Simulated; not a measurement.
MgCl2 (started from an entry of an open crystallographic database) at its r2SCAN+rVV10 geometry, run at 2 levels of theory. Calculated for a static, non-magnetic cell.

The HSE06 input:
```yaml
crystal:
  lattice:
    - [3.6232576846, 0.0, 0.0]
    - [-1.8116288423, 3.1378331993, 0.0]
    - [0.0, 0.0, 5.8374524272]
  atoms:
    - { symbol: Mg, position: [0.0, 0.0, 0.0] }
    - { symbol: Cl, position: [0.3333333333, 0.6666666667, 0.2344268577] }
    - { symbol: Cl, position: [0.6666666667, 0.3333333333, 0.7655731423] }
kpoints:
  mp_grid: { grid: [6, 6, 4] }
  band_path:
    path:
      - [0.0, 0.0, 0.0]
      - [0.5, 0.0, 0.0]
      - [0.3333333333, 0.3333333333, 0.0]
      - [0.0, 0.0, 0.5]
      - [0.5, 0.0, 0.5]
      - [0.3333333333, 0.3333333333, 0.5]
    npoints: 1
hamiltonian:
  xc: hse06
scf:
  occupations: { method: fixed }
  n_extra_bands: 4
output:
  forces: true
  stress: true
  eigenvalues: true
```

Main results, then, where recorded, the levels near the gap in eV from the Fermi energy (columns number the bands from 0), one row a point of the path (Γ, M, K, A, L, H):
```
Crystal: 3 atoms, lattice volume = 66.367 Å³
Symmetry: 12 space group operations
Space group: P-3m1 (ITA 164)
```
```
Basis set: ecut = 420 eV, 1303 PW (Γ)
k-points: 24 of 144
SCF 1 stopped early in 2 iterations: F = -4088.362881 eV  dr2 = 1.35e-5
Exchange kernel: α = 0.2500, screened, ω = 0.2079 Å⁻¹, Wigner–Seitz truncation, v(0) = 1046.2737 eV·Å³, q-mesh 6×6×4
SCF 2 converged in 7 iterations: F = -4090.219700 eV  dr2 = 6.55e-8
hybrid outer 1: dexx = +3.222e-3 eV, tail = 2.51e-5 eV
SCF 3 converged in 4 iterations: F = -4090.219649 eV  dr2 = 1.88e-10
hybrid outer 2: dexx = +1.003e-7 eV, tail = 9.55e-9 eV, Δε = 1.98e-3 eV, ΔF = 1.19e-3 eV/Å
Free energy (F): -4090.219649 eV
Fermi energy:    1.309793 eV
--- Forces (eV/Å), atoms counted from 1 ---
  atom   1  Mg      0.00000      0.00000      0.00000
  atom   2  Cl      0.00000      0.00000    -0.09270
  atom   3  Cl      0.00000      0.00000      0.09270
--- Stress (GPa, compression-positive) ---
        0.782234       0.000000       0.000000
        0.000000       0.782234       0.000000
        0.000000       0.000000       0.906941
  P = ⅓ Tr σ = 0.8238 GPa (8.238 kbar)
```
```tsv
band_7	band_8	band_9	band_10	band_11	band_12	band_13	band_14
-0.785	-0.785	-0.294	-0.294	0.000	6.951	8.419	11.788
-2.926	-1.720	-1.553	-0.850	-0.644	8.144	9.355	9.643
-2.553	-2.553	-1.803	-1.135	-1.135	8.840	11.198	11.247
-1.239	-0.710	-0.710	-0.374	-0.374	8.144	8.456	11.611
-3.324	-1.403	-1.048	-0.834	-0.778	8.141	8.982	9.956
-2.929	-2.929	-2.108	-0.578	-0.578	9.643	10.312	10.312
```

The HSE06 gap is direct at Γ: 6.95 eV.

PBE0. Against the first input these blocks differ (the band path and keys that only write files left aside):
```yaml
hamiltonian:
  xc: pbe0
```

```
Basis set: ecut = 420 eV, 1303 PW (Γ)
k-points: 24 of 144
SCF 1 stopped early in 2 iterations: F = -4088.363139 eV  dr2 = 1.38e-5
SCF 2 stopped early in 7 iterations: F = -4090.809437 eV  dr2 = 1.83e-7
hybrid outer 1: dexx = +4.609e-3 eV, tail = 4.03e-5 eV
SCF 3 converged in 4 iterations: F = -4090.809439 eV  dr2 = 2.41e-10
hybrid outer 2: dexx = +2.214e-7 eV, tail = 1.87e-8 eV, Δε = 2.65e-3 eV, ΔF = 1.40e-3 eV/Å
Free energy (F): -4090.809439 eV
Fermi energy:    0.915735 eV
--- Forces (eV/Å), atoms counted from 1 ---
  atom   1  Mg      0.00000      0.00000      0.00000
  atom   2  Cl      0.00000      0.00000    -0.09126
  atom   3  Cl      0.00000      0.00000      0.09126
--- Stress (GPa, compression-positive) ---
        0.761013       0.000000       0.000000
        0.000000       0.761013       0.000000
        0.000000       0.000000       0.905392
  P = ⅓ Tr σ = 0.8091 GPa (8.091 kbar)
```
```tsv
band_7	band_8	band_9	band_10	band_11	band_12	band_13	band_14
-0.788	-0.788	-0.292	-0.292	0.000	7.687	9.162	12.565
-2.954	-1.738	-1.562	-0.861	-0.648	8.904	10.107	10.404
-2.579	-2.579	-1.819	-1.148	-1.148	9.611	11.967	12.013
-1.257	-0.712	-0.712	-0.373	-0.373	8.894	9.200	12.388
-3.357	-1.411	-1.058	-0.839	-0.786	8.904	9.732	10.715
-2.958	-2.958	-2.130	-0.583	-0.583	10.426	11.076	11.076
```

PBE0 gives a direct gap of 7.69 eV at Γ. The mean pressure at these positions is +0.8 GPa, compression counted positive. (The program warns that its thresholds are loose for a hybrid's stress.)

Totals of different functionals can't be compared.

The meshes of the hybrids are coarse, so their gaps aren't converged to the digits shown.

Cost: 5 timed runs behind this (inputs of 3 atoms) took 3.1 to 41 s of wall time each (median 21 s), on 2 threads of Arm Neoverse V1. Of these: PBE band structure, 3.1 s; r2SCAN+rVV10 relaxation, 21 s; PBE0 single point, 40 s; HSE06 single point, 41 s. Launch command: `dft run input.yaml --threads 2 --pin off --max-ram 2211MiB --backend cpu --events-out ev --progress --plain --runs-dir out`. This isn't a like-for-like benchmark. The hosts were shared with other jobs. The program was a development build.
